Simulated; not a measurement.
## BaThO3: frozen-core PAW against all-electron methods

```yaml
crystal:
  lattice:
    - [4.48000, 0.00000, 0.00000]
    - [0.00000, 4.48000, 0.00000]
    - [0.00000, 0.00000, 4.48000]
  atoms:
    - { symbol: Ba, position: [0.00000, 0.00000, 0.00000] }
    - { symbol: Th, position: [0.50000, 0.50000, 0.50000] }
    - { symbol: O, position: [0.50000, 0.50000, 0.00000] }
    - { symbol: O, position: [0.00000, 0.50000, 0.50000] }
    - { symbol: O, position: [0.50000, 0.00000, 0.50000] }
```

Atoms are numbered in the order listed.

The geometry is COD entry 1010407, unchecked; take it as a test cell. It is an old determination, and later ones may differ.

No spin–orbit coupling, which matters for the heavy atoms here.

Methods: DFT, PBE, PAW with the program's default frozen-core files, scalar-relativistic; DFT, PBE, all-electron PAW with datasets made for the crystal, scalar-relativistic; DFT, PBE, all-electron LAPW, scalar-relativistic.

For PAW: a Γ-centred 5×5×5 k mesh, Fermi–Dirac smearing of 0.02 eV, cutoff 420 eV, no spin polarisation. The crystal-made all-electron datasets (AE datasets) take a cutoff of 420 eV at this cell. LAPW targets a basis error of 1 meV/atom. The runs share mesh, smearing and spin set-up. Plane-wave (PAW) pressures include the program's estimate of the Pulay term.

Stress and pressure are positive in compression.

Spin–orbit coupling is left out, which moves gradients at and beside heavy atoms by some per cent and at worst by a factor of two.

Levels count from the top of the valence band.

```tsv
quantity	PAW	AE datasets	LAPW
pressure (GPa)	9.69	9.64	9.64
band gap (eV)	2.995	2.992	2.992
highest filled level at Γ (eV)	0.000	0.000	0.000
lowest empty level at Γ (eV)	2.995	2.992	2.992
highest filled level at X (eV)	-0.219	-0.219	-0.219
lowest empty level at X (eV)	4.297	4.294	4.294
field gradient Vzz at O3 (10²¹ V/m²)	-5.30	-5.30	–
```

Cost: 3 timed runs behind this (inputs of 5 atoms) took 18 to 40 s of wall time each, on 2 threads (processor not recorded). The program was a development build.
